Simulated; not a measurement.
Method: DFT PBE, scalar-relativistic, plane waves, PAW. All cells share a 420 eV cutoff and Γ-centred k meshes spaced at most about 0.3 Å⁻¹ (about 0.25 or finer for metals, 2π included). No spin polarisation.

These are static total energies at zero pressure.

Compare these two cells of Na2Tl, each relaxed at this level.

A.

```
CELL_PARAMETERS angstrom
-2.03248 2.03248 5.51409
2.03248 -2.03248 5.51409
2.03248 2.03248 -5.51409
ATOMIC_POSITIONS crystal
Na 0.65882 0.65882 0.00000
Na 0.34118 0.34118 0.00000
Tl 0.00000 0.00000 0.00000
```

B.

```
CELL_PARAMETERS angstrom
2.92776 1.69034 3.23984
-2.92776 1.69034 3.23984
0.00000 -3.38068 3.23984
ATOMIC_POSITIONS crystal
Na 0.32789 0.32789 0.32789
Na 0.67210 0.67210 0.67210
Tl 0.00000 0.00000 0.00000
```

Problem. Which form is favoured at zero pressure, and by what margin per atom?

Solution. A is lower, by 66 meV/atom. A has the MoSi2 (C11b) type, space group I4/mmm (No. 139), 30.4 Å³/atom and no gap on its mesh; B has space group R-3m (No. 166), 32.1 Å³/atom and no gap. Counting all near atoms (those within 1.25 times the shortest distance at each site; a plus sign parts nearer from farther groups), A has Na 14, Tl 8+6 and B has Na 8, Tl 8. The denser one is the lower, and pressure would at first widen the difference. In A, Na is surrounded by 4 Tl at 3.37 Å, 5 Na at 3.50–3.51 Å, 1 Tl at 3.76 Å and 4 Na at 4.06 Å; around Tl lie 8 Na at 3.37 Å, 2 Na at 3.76 Å and 4 Tl at 4.06 Å. In B, Na is surrounded by 1 Tl at 3.19 Å, 4 Na at 3.35–3.38 Å and 3 Tl at 3.38 Å; Tl is surrounded by 2 Na at 3.19 Å and 6 Na at 3.38 Å. Both come from invented guesses. The lowest form computed isn't among them: it has space group C222_1 (No. 20), 31.4 Å³/atom, is reached from a Materials Project cell and lies 22 meV/atom below the best shown.

Spin–orbit coupling, which can matter for Tl, is left out. Cells relaxed within their symmetry can be saddle points. Some types were kept out of the candidates beforehand, so the set may lack a known form.
